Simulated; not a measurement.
**SrHfO3 (I4/mcm): the equilibrium volume**

Aim: the volume at which the pressure of SrHfO3 (I4/mcm) vanishes.

Program: an electronic-structure code. Level of theory: DFT PBE, scalar-relativistic, plane waves, PAW. These are calculated values, not measurements.

4 further runs of the same task are left out: 4 set aside as unsound or not needed.

## Step 1: The structure to begin with

The structure is tetragonal, space group I4/mcm (No. 140). The conventional cell has a = 5.728 Å, b = 5.728 Å, c = 8.266 Å, α = 90.00°, β = 90.00°, γ = 90.00°. Sr (site symmetry -42m) has 8 O at 2.62 to 2.86 Å as nearest neighbours. Around Hf (site symmetry 4/m) lie 6 O at 2.07 Å. O (site symmetry m2m) has 2 Hf at 2.07 Å and 2 Sr at 2.62 Å as nearest neighbours. Around O (site symmetry 422) lie 2 Hf at 2.07 Å and 4 Sr at 2.86 Å.

As a file:

```cif
data_structure
_symmetry_space_group_name_H-M 'P 1'
_symmetry_Int_Tables_number 1
_cell_length_a 5.7867
_cell_length_b 5.7867
_cell_length_c 5.7867
_cell_angle_alpha 120.670
_cell_angle_beta 120.670
_cell_angle_gamma 88.843
_cell_volume 135.60
loop_
_atom_site_label
_atom_site_type_symbol
_atom_site_fract_x
_atom_site_fract_y
_atom_site_fract_z
_atom_site_occupancy
Sr1 Sr 0.25000 0.75000 0.50000 1
Sr2 Sr 0.75000 0.25000 0.50000 1
Hf1 Hf 0.50000 0.50000 0.00000 1
Hf2 Hf 0.00000 0.00000 0.00000 1
O1 O 0.69841 0.19841 0.89683 1
O2 O 0.19841 0.30159 0.50000 1
O3 O 0.80159 0.69841 0.50000 1
O4 O 0.30159 0.80159 0.10317 1
O5 O 0.75000 0.75000 0.00000 1
O6 O 0.25000 0.25000 0.00000 1
```

## Step 2: The first run (PBE, 4×4×4 mesh)

Contents of input.yaml:

```yaml
crystal:
  lattice:
    - [-2.86398873, 2.86398873, 4.13293602]
    - [2.86398873, -2.86398873, 4.13293602]
    - [2.86398873, 2.86398873, -4.13293602]
  atoms:
    - { symbol: Sr, position: [0.25, 0.75, 0.5] }
    - { symbol: Sr, position: [0.75, 0.25, 0.5] }
    - { symbol: Hf, position: [0.5, 0.5, 0.0] }
    - { symbol: Hf, position: [0.0, 0.0, 0.0] }
    - { symbol: O, position: [0.69841257, 0.19841257, 0.89682514] }
    - { symbol: O, position: [0.19841257, 0.30158743, 0.5] }
    - { symbol: O, position: [0.80158743, 0.69841257, 0.5] }
    - { symbol: O, position: [0.30158743, 0.80158743, 0.10317486] }
    - { symbol: O, position: [0.75, 0.75, 0.0] }
    - { symbol: O, position: [0.25, 0.25, 0.0] }
basis:
  ecutwfc: 420
kpoints:
  mp_grid: { grid: [4, 4, 4] }
hamiltonian:
  xc: pbe
scf:
  occupations: { method: gaussian, width: 0.1 }
output:
  forces: true
  stress: true
  eigenvalues: true
```

Launch:

```
> dft run input.yaml --threads 8 --pin off --max-ram 16384MiB --backend cpu --events-out ev --progress --plain --runs-dir out
```

Log, shortened:

```text
Warning: RAYON_NUM_THREADS=8 ignored (pool sized by the plan → 8); use --threads N
[...]
Pseudopotentials: kind: paw
Pseudopotential: Sr, paw, valence charge 10, recommended cutoff 420 eV (normal), Sr.paw
Pseudopotential: Hf, paw, valence charge 26, recommended cutoff 420 eV (normal), Hf.paw
Pseudopotential: O, paw, valence charge 6, recommended cutoff 420 eV (normal), O.paw
Functional definition: PBE
[...]
Crystal: 10 atoms, lattice volume = 135.600 Å³
Basis set: ecut = 420 eV, 2677 PW (Γ), exchange–correlation on 80×80×80 points (8 copies of the dense FFT grid, shifted against one another)
Bands: 65, of which v1, the nominal top of the filled ones, is band 54 counted from 1 (53 counted from 0)
Symmetry: 16 space group operations
Space group: I4/mcm (ITA 140), of the structure as read, at distance tolerance 5.1e-5 Å
k-points: 13 of 64
[...]
SCF iter   1: F=—  HF=-41954.111484 eV  |F-HF|=—  |Δ(HF+E_count)|=         —  Δρ=1.17e-3  dr2=1.28e-3  ethr=1.77e-3  ⟨swp⟩=9.7  Hψ=3796  notcnv=0
[...]
SCF iter   7: F=-41954.120691 eV  HF=-41954.120691 eV  |F-HF|=1.11e-8  |Δ(HF+E_count)|=   8.78e-8  Δρ=5.76e-6  dr2=4.84e-8  ethr=9.26e-11  ⟨swp⟩=7.5  Hψ=3920  notcnv=0
[...]
SCF converged after 7 iterations
Free energy (F): -41954.120691 eV
[...]
E sigma→0 (E₀):  -41954.120691 eV
Fermi energy:    13.165778 eV
[...]
--- Forces (eV/Å), atoms counted from 1 ---
  atom   1  Sr     0.00000000     0.00000000     0.00000000
  atom   2  Sr    -0.00000000     0.00000000    -0.00000000
  atom   3  Hf     0.00000000     0.00000000    -0.00000000
  atom   4  Hf     0.00000000     0.00000000    -0.00000000
  atom   5  O     -0.12580526    -0.12580526    -0.00000000
  atom   6  O      0.12580526    -0.12580526     0.00000000
  atom   7  O     -0.12580526     0.12580526     0.00000000
  atom   8  O      0.12580526     0.12580526     0.00000000
[...]
--- Stress (GPa, compression-positive) ---
        5.873866       0.000000       0.000000
        0.000000       5.873866      -0.000000
        0.000000      -0.000000       5.555538
  P = ⅓ Tr σ = 5.7678 GPa (57.678 kbar)
--- Band table (eV; the first three rows and the last of 13) ---
[...]
```

Wall time 1.8 s (8 threads of Arm Neoverse V1, shared host); peak memory 0.72 GiB.

Result: volume 13.560 Å³/atom, pressure 5.77 GPa, mesh gap 4.17 eV.

(Continued in part 2 of 2.)
